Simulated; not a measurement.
Which YAML input does this script hand to the engine? (the Python package of the program (0.2.0))

`cdag_deck.py`
```python
'''CdAg from an input typed as a mapping.'''

import json

import dft as az
import numpy as np


def main() -> None:
    config = {
        'crystal': {
            'lattice': [
                [4.759541, 0.0, 0.0],
                [0.0, 1.475395, 2.700219],
                [0.0, -1.475395, 2.700219],
            ],
            'atoms': [
                {'symbol': 'Cd', 'position': [0.5, 0.660558, 0.660558]},
                {'symbol': 'Ag', 'position': [0.0, 0.339442, 0.339442]},
            ],
        },
        'kpoints': {'mp_grid': {'grid': [5, 9, 9]}},
        'hamiltonian': {'xc': 'r2scan'},
        'scf': {'occupations': {'method': 'fermi_dirac', 'width': 0.05}},
        'output': {'stress': True, 'eigenvalues': True},
    }

    planned = az.Session.from_dict(config).plan(threads=1, pin='off')
    result = planned.execute()
    summary = result.report

    energy = summary['free_energy_ev']
    print('CdAg: {:.6f} eV = {:.6f} Ry = {:.6f} Ha'.format(energy, energy / 13.605693, energy / 27.211386))
    print('Fermi level {:.4f} eV, {} k-points, {} symmetry operations'.format(summary['fermi_energy_ev'], summary['n_kpoints'], summary['n_symmetry_ops']))

    # pressure is a third of the trace
    print('pressure by term (GPa)')
    for term, tensor in summary['stress_terms_gpa'].items():
        if np.any(tensor):
            print(f'  {term:28s} {np.trace(np.array(tensor)) / 3:12.3f}')
    print(f'  {"total":28s} {np.trace(np.array(summary["stress_gpa"])) / 3:12.3f}')

    keep = ['free_energy_ev', 'energy_sigma0_ev', 'fermi_energy_ev', 'n_iterations', 'converged', 'magnetization_mub', 'n_kpoints']
    with open('cdag.json', 'w') as handle:
        json.dump({key: summary[key] for key in keep}, handle, indent=1)


if __name__ == '__main__':
    main()
```

```console
$ python cdag_deck.py
DeckWarning: basis.ecutwfc = 500 eV, auto-derived from the records' recommended cutoffs: set by Cd (their level for a meta-GGA)
CdAg: -15872.238284 eV = -1166.588007 Ry = -583.294004 Ha
Fermi level 16.0091 eV, 75 k-points, 4 symmetry operations
pressure by term (GPa)
  kinetic                          2909.925
  hartree                          3322.683
  ewald                           -8351.029
  local_pseudopotential            3888.362
  nonlocal_pseudopotential        -1619.507
  augmentation                      320.766
  nlcc                              -20.813
  xc                               -450.970
  augmentation_tail                  -0.001
  scf_correction                      0.002
  pulay_correction                    0.107
  total                              -0.473
```
(Warnings from the package without file and line, repeats left out.)

`input.yaml`:
```yaml
crystal:
  lattice:
    - [4.759541, 0.0, 0.0]
    - [0.0, 1.475395, 2.700219]
    - [0.0, -1.475395, 2.700219]
  atoms:
    - { symbol: Cd, position: [0.5, 0.660558, 0.660558] }
    - { symbol: Ag, position: [0.0, 0.339442, 0.339442] }
kpoints:
  mp_grid:
    grid: [5, 9, 9]
hamiltonian:
  xc: r2scan
scf:
  occupations:
    method: fermi_dirac
    width: 0.05
output:
  stress: true
  eigenvalues: true
```

Caveats:
- Absolute energies stand on the zero of these potentials, so only differences at equal settings mean something. A total without «per atom» is that of the cell as typed.
- For a metal this k-point mesh is coarse: on a finer one energies can move by several to tens of meV an atom and pressures by half a GPa or more, differences at one mesh by less.
- The zero of the levels is a convention of the potentials, so an absolute Fermi energy is no work function.
- Pressure is positive in compression.
- This cell is a computed structure, which may not be the phase found in nature.
- It ran for 6.5 s on 1 thread of AMD EPYC 9R45 96-Core Processor (Zen 5), on a shared host, peak memory 0.56 GiB.

(Lines on the test bed's own set-up are left out of the output.)
